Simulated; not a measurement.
Crystal: Gd.

```
CELL_PARAMETERS angstrom
-2.02500 2.02500 2.02500
2.02500 -2.02500 2.02500
2.02500 2.02500 -2.02500
ATOMIC_POSITIONS crystal
Gd 0.00000 0.00000 0.00000
```

This isn't the form of Gd at room conditions, which is hcp.

Base run:

```yaml
Program: an electronic-structure code
Functional: r2SCAN
Potentials_or_basis: all-electron LAPW, scalar-relativistic
Cutoff: 163 eV (chosen from the basis error)
Basis_error_allowed: 0.001 eV/atom
k_mesh: 9 × 9 × 9
Occupations: fermi-dirac, width 0.05 eV
Spin: collinear spin, ferromagnetic start
Starting_moments: "[7.0] μB"
```

Its results: pressure 0.4 GPa; net moment 7.99 μB per cell; site moments Gd +7.73 μB.

Question: After a change of settings the same cell gave: pressure -2.3 GPa; net moment 7.60 μB per cell; site moments Gd +7.43 μB. Which change was it?
A. functional from r2SCAN to LDA
B. functional from r2SCAN to RPBE; occupations from fermi-dirac, width 0.05 eV to gaussian, width 0.1 eV
C. functional from r2SCAN to PBEsol

Answer: C.

Caveats: an open f shell can end in a state above the lowest.

Runs at the PBE level aren't shown here.

Wall-clock times: LDA band structure, 6.5 s; PBEsol band structure, 8.4 s; RPBE single point, 8.7 s; r2SCAN band structure, 15 s. They ran on 2 threads of Intel Xeon Platinum 8175M (Skylake/Cascade Lake) or Intel Xeon Platinum 8488C (Sapphire Rapids). This isn't a like-for-like benchmark. The hosts were shared, and the program was a development build.
